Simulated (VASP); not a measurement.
## Ti2AlC: core levels with PBEsol

The system is Ti2AlC.

```xyz
32
Lattice="6.1149 0.0000 0.0000 -3.0574 5.2957 0.0000 0.0000 0.0000 13.6860" Properties=species:S:1:pos:R:3 pbc="T T T"
Al    0.0000    1.7652   10.2645
Al   -1.5287    4.4130   10.2645
Al    3.0574    1.7652   10.2645
Al    1.5287    4.4130   10.2645
Al    1.5287    0.8826    3.4215
Al    0.0000    3.5304    3.4215
Al    4.5862    0.8826    3.4215
Al    3.0574    3.5304    3.4215
Ti    0.0000    1.7652    1.1498
Ti   -1.5287    4.4130    1.1498
Ti    3.0574    1.7652    1.1498
Ti    1.5287    4.4130    1.1498
Ti    1.5287    0.8826    7.9928
Ti    0.0000    3.5304    7.9928
Ti    4.5862    0.8826    7.9928
Ti    3.0574    3.5304    7.9928
Ti    1.5287    0.8826   12.5362
Ti    0.0000    3.5304   12.5362
Ti    4.5862    0.8826   12.5362
Ti    3.0574    3.5304   12.5362
Ti    0.0000    1.7652    5.6932
Ti   -1.5287    4.4130    5.6932
Ti    3.0574    1.7652    5.6932
Ti    1.5287    4.4130    5.6932
C     0.0000    0.0000    0.0000
C    -1.5287    2.6478    0.0000
C     3.0574    0.0000    0.0000
C     1.5287    2.6478    0.0000
C     0.0000    0.0000    6.8430
C    -1.5287    2.6478    6.8430
C     3.0574    0.0000    6.8430
C     1.5287    2.6478    6.8430
```

The cell comes from a database or a generator and needn't be the stable form of this composition.

```
Program                : VASP 6.6.1
Task                   : core levels
Functional             : PBEsol
Potentials or basis    : VASP PAW PBE potentials, release 64 (Al, Ti_sv, C)
Cutoff                 : 520 eV
k mesh                 : 6 × 6 × 3
Occupations            : methfessel-paxton, width 0.1 eV
Spin                   : no spin polarisation
Further INCAR settings : ALGO = Normal; EDIFF = 1e-06; NELECT = 249.0
```

* Largest force: 0.398 eV/Å
* Band gap on the k mesh: none (metal or under the smearing width)

Forces in eV/Å, atoms in the order of the input:
```
Al   0.000  0.000  0.000
Al  -0.079 -0.046  0.000
Al   0.000  0.091  0.000
Al   0.079 -0.046  0.000
Al  -0.009  0.005  0.000
Al   0.000 -0.010  0.000
Al   0.009  0.005  0.000
Al   0.000  0.000  0.000
Ti   0.000  0.000 -0.323
Ti   0.022  0.012 -0.357
Ti   0.000 -0.025 -0.357
Ti  -0.022  0.012 -0.357
Ti  -0.105  0.060  0.043
Ti   0.000 -0.121  0.043
Ti   0.105  0.060  0.043
Ti   0.000  0.000 -0.398
Ti  -0.105  0.060 -0.043
Ti   0.000 -0.121 -0.043
Ti   0.105  0.060 -0.043
Ti   0.000  0.000  0.398
Ti   0.000  0.000  0.323
Ti   0.022  0.012  0.357
Ti   0.000 -0.025  0.357
Ti  -0.022  0.012  0.357
C    0.000  0.006 -0.014
C    0.005 -0.003 -0.014
C    0.000  0.000  0.042
C   -0.005 -0.003 -0.014
C    0.000  0.006  0.014
C    0.005 -0.003  0.014
C    0.000  0.000 -0.042
C   -0.005 -0.003  0.014
```

Levels at points of the mesh, in eV from the Fermi level:
```tsv
k point	band 121	band 122	band 123	band 124	band 125	band 126	band 127	band 128
(0.00, 0.00, 0.00)	-0.79	-0.75	-0.75	-0.75	0.30	0.62	0.86	0.86
(0.50, 0.00, 0.00)	-0.40	-0.40	-0.14	-0.10	-0.09	0.06	0.10	0.11
```

Core levels (eV, on the scale of the bands):
```
atom                           levels
1 Al  1s -1534.3, 2s -115.0, 2p -77.6
2 Al   1s -1497.2, 2s -94.5, 2p -56.0
3 Al   1s -1497.2, 2s -94.5, 2p -56.0
4 Al   1s -1497.2, 2s -94.5, 2p -56.0
5 Al   1s -1497.1, 2s -94.4, 2p -55.9
6 Al   1s -1497.1, 2s -94.4, 2p -55.9
```

Wall time 8 min on 8 MPI ranks on AMD EPYC 7R13 Processor (Zen 3), with other jobs on the host, peak memory 0.96 GiB a rank.

Caveat: the cell is charged against a uniform background, so pressure and absolute levels hang on convention; the PAW data sets were made with another functional, which shifts forces and pressure a little.
